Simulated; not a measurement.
## A run on ZrCl$_{2}$ that went wrong

Intended: ZrCl$_{2}$, PBE, plane waves and PAW. The input:

```yaml
crystal:
  lattice:
    - [1.6910004513, 0.9762995657, 6.46]
    - [-1.6910004513, 0.9762995657, 6.46]
    - [0.0, -1.9525991315, 6.46]
  atoms:
    - { symbol: Zr, position: [0.0, 0.0, 0.0] }
    - { symbol: Cl, position: [0.579, 0.579, 0.579] }
    - { symbol: Cl, position: [0.754, 0.754, 0.754], spin: 2.0 }
basis:
  ecutwfc: 420
kpoints:
  mp_grid: { grid: [9, 9, 9] }
hamiltonian:
  xc: pbe
scf:
  occupations: { method: gaussian, width: 0.02 }
output:
  forces: true
  stress: true
  eigenvalues: true
  populations: true
magnetization:
  spin_polarized: false
```

Output, shortened:

```text
Error: inconsistent input (magnetization.spin_polarized): false but per-atom `spin:`, `per_species`, `initial_magnetization`, `magnetic_field`, or `spin_locking` is set
```

Problem. Name the fault and the cure.

Solution. The fault is starting moments without spin polarisation. Moments need two spin channels. The cure is the moments removed, as this run is meant to be without spin (a magnetic crystal would need spin polarisation switched on instead).

Mended input, as a difference:

```diff
 crystal:
   atoms:
-    - { symbol: Cl, position: [0.754, 0.754, 0.754], spin: 2.0 }
+    - { symbol: Cl, position: [0.754, 0.754, 0.754] }
-magnetization:
-  spin_polarized: false
```

Result of the mended run: a pressure of 2.82 GPa, a largest force of 0.160 eV/Å, a gap on the mesh of 0.88 eV.